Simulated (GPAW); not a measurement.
# LaAs (P4/mmm) in GPAW: convergence with plane-wave cutoff (eV)

Aim: find how far plane-wave cutoff (eV) must go before the results for LaAs settle, at PBE. This setting moves, with any that are tied to it; all else stays.

All numbers are computed with GPAW 26.7.0; they aren't measurements. Logs are shortened: lines on timing, memory, paths and dates and some standing lists are left out, and cuts for length are marked. The log counts tension as positive stress, the text compression.

## (1) Starting point

It takes space group P4/mmm (No. 123, tetragonal). Conventional cell: a = 3.901 Å, b = 3.901 Å, c = 3.389 Å, α = 90.00°, β = 90.00°, γ = 90.00°. La (site symmetry 4/mmm) has 8 As at 3.24 Å and 2 La at 3.39 Å as nearest neighbours. As (site symmetry 4/mmm) is surrounded by 8 La at 3.24 Å and 2 As at 3.39 Å.

The cell comes from a database or a generator and needn't be the stable form of this composition.

## (2) With plane-wave cutoff (eV) 300

Input file run.py:

```python
from ase import Atoms
from ase.dft.bandgap import bandgap
from ase.io import write
from ase.units import GPa
from gpaw import GPAW, PW

atoms = Atoms(['La', 'As'],
              cell=[[3.901181, 0.0, 0.0],
                    [0.0, 3.901181, 0.0],
                    [0.0, 0.0, 3.388717]],
              scaled_positions=[[0.0, 0.0, 0.0],
                                [0.5, 0.5, 0.5]],
              pbc=True)

calc = GPAW(mode=PW(300),
            xc='PBE',
            kpts={'size': (5, 5, 6), 'gamma': True},
            occupations={'name': 'fermi-dirac', 'width': 0.05},
            nbands=20,
            convergence={'density': 1e-05, 'energy': 1e-05},
            maxiter=100,
            txt='gpaw.txt')
atoms.calc = calc
energy = atoms.get_potential_energy()
forces = atoms.get_forces()
stress = atoms.get_stress()
calc.write('gs.gpw')
write('result.traj', atoms)
print(f'Energy: {energy:.6f} eV')
print('Forces (eV/A):')
print(forces.round(4))
print('Stress (GPa):', (stress / GPa).round(3))
print('Fermi level:', round(calc.get_fermi_level(), 4), 'eV')
print(f'Gap: {bandgap(calc)[0]:.4f} eV, direct: {bandgap(calc, direct=True)[0]:.4f} eV')
```

Potentials or basis: GPAW PAW data sets (gpaw-data 1.2.1), pw.

Command:

```bash
OMP_NUM_THREADS=1 python run.py
```

Wall time 7.8 s (1 thread of Arm Neoverse V1, shared host); peak memory 0.14 GiB.

What came out:

| Property | Result |
| --- | --- |
| Free energy | -11.7942 eV |
| Pressure | 0.0 GPa |
| Band gap on the k mesh | none (metal or under the smearing width) |

## (3) With plane-wave cutoff (eV) 350

run.py: that of step 2 with these lines changed.

```diff
@@ -14,3 +14,3 @@
 
-calc = GPAW(mode=PW(300),
+calc = GPAW(mode=PW(350),
             xc='PBE',
```

Potentials or basis: GPAW PAW data sets (gpaw-data 1.2.1), pw.

Command:

```bash
OMP_NUM_THREADS=1 python run.py
```

Wall time 10 s (1 thread of Arm Neoverse V1, shared host); peak memory 0.15 GiB.

Results:

```
Free energy            : -11.7997 eV
Pressure               : 0.2 GPa
Band gap on the k mesh : none (metal or under the smearing width)
```

## (4) With plane-wave cutoff (eV) 400

run.py: that of step 3 with these lines changed.

```diff
@@ -14,3 +14,3 @@
 
-calc = GPAW(mode=PW(350),
+calc = GPAW(mode=PW(400),
             xc='PBE',
```

Command:

```bash
OMP_NUM_THREADS=1 python run.py
```

Run time: 10 s. Hardware: 1 thread of Arm Neoverse V1, shared host; peak memory 0.15 GiB.

What came out:

- Free energy: -11.8030 eV
- Pressure: 0.1 GPa
- Band gap on the k mesh: none (metal or under the smearing width)

## (5) With plane-wave cutoff (eV) 500

run.py: that of step 4 with these lines changed.

```diff
@@ -14,3 +14,3 @@
 
-calc = GPAW(mode=PW(400),
+calc = GPAW(mode=PW(500),
             xc='PBE',
```

Command:

```bash
OMP_NUM_THREADS=1 python run.py
```

Wall time 15 s (1 thread of Arm Neoverse V1, shared host); peak memory 0.16 GiB.

Results:

| Property | Result |
| --- | --- |
| Free energy | -11.8086 eV |
| Pressure | 0.2 GPa |
| Band gap on the k mesh | none (metal or under the smearing width) |

## (6) With plane-wave cutoff (eV) 600

run.py: that of step 5 with these lines changed.

```diff
@@ -14,3 +14,3 @@
 
-calc = GPAW(mode=PW(500),
+calc = GPAW(mode=PW(600),
             xc='PBE',
```

Potentials or basis: GPAW PAW data sets (gpaw-data 1.2.1), pw.

Command:

```bash
OMP_NUM_THREADS=1 python run.py
```

Wall time 17 s (1 thread of Arm Neoverse V1, shared host); peak memory 0.17 GiB.

Results (log left out):

| Quantity | Value |
| --- | --- |
| Free energy | -11.8096 eV |
| Pressure | 0.2 GPa |
| Band gap on the k mesh | none (metal or under the smearing width) |

## (7) With plane-wave cutoff (eV) 700

run.py: that of step 6 with these lines changed.

```diff
@@ -14,3 +14,3 @@
 
-calc = GPAW(mode=PW(600),
+calc = GPAW(mode=PW(700),
             xc='PBE',
```

Command:

```bash
OMP_NUM_THREADS=1 python run.py
```

It took 20 s on 1 thread of Arm Neoverse V1, shared host; peak memory 0.18 GiB.

The run converged. Its results:

* Free energy: -11.8103 eV
* Pressure: 0.2 GPa
* Band gap on the k mesh: none (metal or under the smearing width)

## (8) With plane-wave cutoff (eV) 800

run.py: that of step 7 with these lines changed.

```diff
@@ -14,3 +14,3 @@
 
-calc = GPAW(mode=PW(700),
+calc = GPAW(mode=PW(800),
             xc='PBE',
```

Command:

```bash
OMP_NUM_THREADS=1 python run.py
```

Wall time 25 s (1 thread of Arm Neoverse V1, shared host); peak memory 0.2 GiB.

It converged, with:

| Quantity | Value |
| --- | --- |
| Free energy | -11.8109 eV |
| Pressure | 0.2 GPa |
| Band gap on the k mesh | none (metal or under the smearing width) |

## (9) With plane-wave cutoff (eV) 1000

run.py: that of step 8 with these lines changed.

```diff
@@ -14,3 +14,3 @@
 
-calc = GPAW(mode=PW(800),
+calc = GPAW(mode=PW(1000),
             xc='PBE',
```

Potentials or basis: GPAW PAW data sets (gpaw-data 1.2.1), pw.

Command:

```bash
OMP_NUM_THREADS=1 python run.py
```

Run time: 32 s. Hardware: 1 thread of Arm Neoverse V1, shared host; peak memory 0.23 GiB.

Results (log left out):

* Free energy: -11.8112 eV
* Pressure: 0.2 GPa
* Band gap on the k mesh: none (metal or under the smearing width)

## (10) With plane-wave cutoff (eV) 1200

run.py: that of step 9 with these lines changed.

```diff
@@ -14,3 +14,3 @@
 
-calc = GPAW(mode=PW(1000),
+calc = GPAW(mode=PW(1200),
             xc='PBE',
```

Potentials or basis: GPAW PAW data sets (gpaw-data 1.2.1), pw.

Command:

```bash
OMP_NUM_THREADS=1 python run.py
```

gpaw.txt:

```text
__  _  _
 | _ |_)|_||  |
 |__||  | ||/\| - 26.7.0

Input parameters:
  mode=PW(ecut=1200.0),
  convergence={'density': 1e-05, 'energy': 1e-05},
  kpts=MonkhorstPack(size=(5, 5, 6), gamma=True),
  maxiter=100,
  nbands=20,
  occupations=Occupations(name='fermi-dirac', width=0.05),
  xc=XC(name='PBE')

Diagonalizing LCAO Hamiltonian
Converting LCAO to pw mode
   .---------.
  /|         |
 * |         |
 | |   As    |
 | .---------.
 |/         /
 La--------*

Atoms  # Å, Bohr magnetons
|   | symbol |        x |        y |        z |    initial magnetic moments |
|---|--------|----------|----------|----------|-----------------------------|
| 0 |     La | 0.000000 | 0.000000 | 0.000000 | ( 0.0000,  0.0000,  0.0000) |
| 1 |     As | 1.950590 | 1.950590 | 1.694359 | ( 0.0000,  0.0000,  0.0000) |

Unit cell  # Å
| periodic |        x |        y |        z |  lengths |    angles |
|----------|----------|----------|----------|----------|-----------|
|      yes | 3.901181 | 0.000000 | 0.000000 | 3.901181 | 90.000000 |
|      yes | 0.000000 | 3.901181 | 0.000000 | 3.901181 | 90.000000 |
|      yes | 0.000000 | 0.000000 | 3.388717 | 3.388717 | 90.000000 |

Number of symmetries: 16
Symmetry operations  # r_c * U_cc + t_c -> r_c
|    | kind |            matrix            |
|----|------|------------------------------|
|  0 |  E   |  1, 0, 0,  0, 1, 0,  0, 0, 1 |
|  1 |  σ   |  1, 0, 0,  0, 1, 0,  0, 0,-1 |
|  2 |  σ   |  1, 0, 0,  0,-1, 0,  0, 0, 1 |
|  3 |  C2  |  1, 0, 0,  0,-1, 0,  0, 0,-1 |
|  4 |  σ   |  0, 1, 0,  1, 0, 0,  0, 0, 1 |
|  5 |  C2  |  0, 1, 0,  1, 0, 0,  0, 0,-1 |
|  6 |  C4  |  0, 1, 0, -1, 0, 0,  0, 0, 1 |
|  7 |  S4  |  0, 1, 0, -1, 0, 0,  0, 0,-1 |
|  8 |  C4  |  0,-1, 0,  1, 0, 0,  0, 0, 1 |
|  9 |  S4  |  0,-1, 0,  1, 0, 0,  0, 0,-1 |
| 10 |  σ   |  0,-1, 0, -1, 0, 0,  0, 0, 1 |
| 11 |  C2  |  0,-1, 0, -1, 0, 0,  0, 0,-1 |
| 12 |  σ   | -1, 0, 0,  0, 1, 0,  0, 0, 1 |
| 13 |  C2  | -1, 0, 0,  0, 1, 0,  0, 0,-1 |
| 14 |  C2  | -1, 0, 0,  0,-1, 0,  0, 0, 1 |
| 15 |  i   | -1, 0, 0,  0,-1, 0,  0, 0,-1 |

BZ-sampling:
  Number of BZ points: 150
  Number of IBZ points: 24

  Monkhorst-Pack size: [5, 5, 6]
  Monkhorst-Pack shift: [0.0, 0.0, 0.08333333333333333]

K-points  # in reciprocal-cell coordinates
|     |                                coordinates |     weight |
|-----|--------------------------------------------|------------|
|   0 | (  0.00000000,   0.00000000,   0.00000000) | 0.00666667 |
|   1 | (  0.00000000,   0.00000000,   0.16666667) | 0.01333333 |
|   2 | (  0.00000000,   0.00000000,   0.33333333) | 0.01333333 |
|   3 | (  0.00000000,   0.00000000,   0.50000000) | 0.00666667 |
|   4 | (  0.20000000,   0.00000000,   0.00000000) | 0.02666667 |
|   5 | (  0.20000000,   0.00000000,   0.16666667) | 0.05333333 |
|   6 | (  0.20000000,   0.00000000,   0.33333333) | 0.05333333 |
|   7 | (  0.20000000,   0.00000000,   0.50000000) | 0.02666667 |
|   8 | (  0.20000000,   0.20000000,   0.00000000) | 0.02666667 |
|   9 | (  0.20000000,   0.20000000,   0.16666667) | 0.05333333 |
| ... |                                            |            |
|  23 | (  0.40000000,   0.40000000,   0.50000000) | 0.02666667 |

Plane wave coefficients: 4887
Cutoff: 1200.0 eV

Spin-components: 1 (collinear spins)
Bands:           20
Projectors:      13
Spin-degeneracy: 2
Datatype:        complex128

Parallelization:
  kpt:    1
  domain: 1
  band:   1

Density:
  Valence electrons: 16.0
  Components: 1
  Grid points: [32 32 28]
  Charge: 0.0  # |e|

Potential:
  Grid points: [32 32 28]

species:
  La:
    name:    Lanthanum
    Z:       57.0
    valence: 11
    core:    46
    charge:  0.0  # [|e|]
    compensation charges:
      type: gauss
      rc: 0.35  # [Å]
      lmax: 2
    cutoffs:
      filter: 1.17  # [Å]
      core: 2.19  # [Å]
    projectors
    | kind |    occ | energy [eV] | rcut [Å] |
    |------|--------|-------------|----------|
    |   5s |  2.000 |     -38.923 |    1.164 |
    |   6s |  2.000 |      -3.679 |    1.164 |
    |   5p |  6.000 |     -22.400 |    1.164 |
    |   6p |  0.000 |      -1.352 |    1.164 |
    |   5d |  1.000 |      -3.090 |    1.164 |
    |   4f |  0.000 |      -4.340 |    1.164 |
    |    d |        |      24.122 |    1.164 |
    |    f |        |      22.872 |    1.164 |

    Using partial waves for La as LCAO basis

  As:
    name:    Arsenic
    Z:       33.0
    valence: 5
    core:    28
    charge:  0.0  # [|e|]
    compensation charges:
      type: gauss
      rc: 0.33  # [Å]
      lmax: 2
    cutoffs:
      filter: 1.87  # [Å]
      core: 2.96  # [Å]
    projectors
    | kind |    occ | energy [eV] | rcut [Å] |
    |------|--------|-------------|----------|
    |   4s |  2.000 |     -14.487 |    1.058 |
    |   4p |  3.000 |      -5.196 |    1.058 |
    |    s |        |      12.725 |    1.058 |
    |    p |        |      22.016 |    1.058 |
    |    d |        |       0.000 |    1.058 |

    Using partial waves for As as LCAO basis

Reference energy: -292616.096321  # eV

eigensolver:
  PPCG
  Converge bands: occupied
  niter=2

density mixing:
  MSR1-Mixer
  Pratt-step length: 0.05
  Maximum mixing coefficient: 0.75
  Old densities: 10
  SVD Regularization: 0.005
  Good broyden scale: 1.0
  Trust region scale: 1.0
  Backstep threshold: 4.0
  History deletion threshold: 6.0
  Fourier metric: weight=20.0, sigma=0.015

occupation numbers:
  Fermi-Dirac:
    width: 0.0500  # eV

poisson solver:
  ecut: 9600.0  # eV

xc functional:
  name: PBE with 2 nearest neighbor stencil

convergence criteria:
- Maximum integral of absolute [dens]ity change: 1e-05 electrons / valence electron
- Maximum [total energy] change in last 3 cyles: 1e-05 eV / valence electron
- Maximum integral of absolute [eigenst]ate change: 4e-08 eV^2 / valence electron
maximum number of iterations: 100

SCF iterations
|iter     | |      energy | eigst |  dens |
|---------|-|-------------|-------|-------|
|iter:   1| |  -11.951800 | -0.35 |       |
|iter:   2| |  -11.911767 | -2.82 | -1.21 |
|iter:   3| |  -11.804079 | -1.73 | -1.24 |
|iter:   4| |  -11.807713 | -3.14 | -1.85 |
|iter:   5| |  -11.808169 | -3.13 | -2.14 |
|iter:   6| |  -11.808226 | -4.86 | -2.95 |
|iter:   7| |  -11.808231c| -6.11 | -3.45 |
|iter:   8| |  -11.808232c| -6.68 | -4.15 |
|iter:   9| |  -11.808232c| -7.50c| -4.90 |
|iter:  10| |  -11.808232c| -8.04c| -5.46c|

Converged in 10 steps
Energy contributions relative to reference atoms: (reference = -292616.096321)

Energy contributions:
  Kinetic:          21.249416
  Coulomb:         -17.665674
  Zero:             -0.552540
  External:          0.000000
  Xc:              -14.836287
  Entropy:          -0.006295
  Spinorbit:         0.000000
  ----------------------------
  Free energy:     -11.811380
  Extrapolated:    -11.808232

dipole moment: (-24.912252, -24.912252, -21.639748)  # |e|*Ang

Fermi level: 9.889
Eigenvalues  # (at kpt = [0.000, 0.000, 0.000])
| band index |      eig [eV] | occ [0-2] |
|------------|---------------|-----------|
|          0 |       -22.889 |     2.000 |
|          1 |        -6.386 |     2.000 |
|          2 |        -6.386 |     2.000 |
|          3 |        -5.819 |     2.000 |
|          4 |        -1.073 |     2.000 |
|          5 |         8.972 |     2.000 |
|          6 |         9.042 |     2.000 |
|          7 |         9.508 |     1.999 |
|          8 |         9.508 |     1.999 |
|          9 |        10.992 |     0.000 |
|         10 |        11.863 |     0.000 |
|         11 |        11.863 |     0.000 |
|         12 |        12.102 |     0.000 |
|         13 |        12.265 |     0.000 |
|         14 |        12.723 |     0.000 |
|         15 |        12.723 |     0.000 |
|         16 |        13.103 |     0.000 |
|        ... |               |           |
|         19 |        14.884 |     0.000 |

No gap
No difference between direct/indirect transitions

Forces  # eV/Ang
|        x |        y |       z |
|----------|----------|---------|
| -0.00000 | -0.00000 | 0.00000 |  # La   0
| -0.00000 |  0.00000 | 0.00000 |  # As   1

Stress tensor  # eV/Ang^3
|        x |        y |         z |
|----------|----------|-----------|
| 0.001584 | 0.000000 |  0.000000 |
| 0.000000 | 0.001584 |  0.000000 |
| 0.000000 | 0.000000 | -0.006596 |

# Writing to gs.gpw (mode='')
```

Run time: 34 s. Hardware: 1 thread of Arm Neoverse V1, shared host; peak memory 0.25 GiB.

Results:

| Item | Value |
| --- | --- |
| Free energy | -11.8114 eV |
| Pressure | 0.2 GPa |
| Band gap on the k mesh | none (metal or under the smearing width) |

## (11) The series at a glance

| plane-wave cutoff (eV) | energy less the tightest run, at zero smearing (meV/atom) | pressure (GPa) | SCF cycles | CPU time (s) | peak memory (GiB) |
| --- | --- | --- | --- | --- | --- |
| 300 | 8.59 | -0.01 | 10 | 7.8 | 0.14 |
| 350 | 5.83 | 0.16 | 10 | 10 | 0.15 |
| 400 | 4.21 | 0.12 | 10 | 10 | 0.15 |
| 500 | 1.40 | 0.15 | 10 | 15 | 0.16 |
| 600 | 0.90 | 0.18 | 10 | 17 | 0.17 |
| 700 | 0.52 | 0.17 | 10 | 20 | 0.18 |
| 800 | 0.23 | 0.18 | 10 | 25 | 0.2 |
| 1000 | 0.08 | 0.18 | 10 | 32 | 0.23 |
| 1200 | 0.00 | 0.18 | 10 | 34 | 0.25 |

Against the tightest run, the energy stays within 1 meV/atom from 600 on; the pressure stays within 0.1 GPa from 350 on. The tightest run that finished is the yardstick and may itself not be fully converged.

Caveats: one-centre terms of the f shell are cut off.
